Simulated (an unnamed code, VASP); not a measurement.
# ZrH2 in VASP and in the unnamed code

```
CELL_PARAMETERS angstrom
0.00000 2.34634 2.34634
2.34634 0.00000 2.34634
2.34634 2.34634 0.00000
ATOMIC_POSITIONS crystal
Zr 0.00000 0.00000 0.00000
H 0.25000 0.25000 0.25000
H 0.75000 0.75000 0.75000
```

Alike in both runs: task relaxation of cell and atoms; functional PBE; k mesh 8 × 8 × 8; occupations gaussian, width 0.1 eV; no spin polarisation.

|  | VASP | unnamed code |
| --- | --- | --- |
| version | VASP 6.6.1 | unnamed code |
| potentials or method | VASP PAW PBE potentials, release 64 (Zr_sv, H) | scalar-relativistic, plane waves, PAW |
| plane-wave cutoff (eV) | 600 | 420 |
| valence electrons in the cell | 14 | 14 |

|  | VASP | unnamed code | unnamed code less VASP |
| --- | --- | --- | --- |
| gap on the k mesh at the Fermi level, each at its own relaxed structure (eV) | none | none | - |
| relaxed volume (Å³/atom) | 9.26 | 9.25 | -0.012 |
| relaxed cell length with the largest relative difference (Å) | 3.400 | 3.399 | -0.0014 |
| energy change over the relaxation (meV/atom) | -22 | -22 | +0.3 |

A gap of «none» marks a metal or a gap that the smearing closes.

 Zero-point motion and thermal expansion aren't in these numbers. PBE usually gives volumes a little too large and moduli too small.
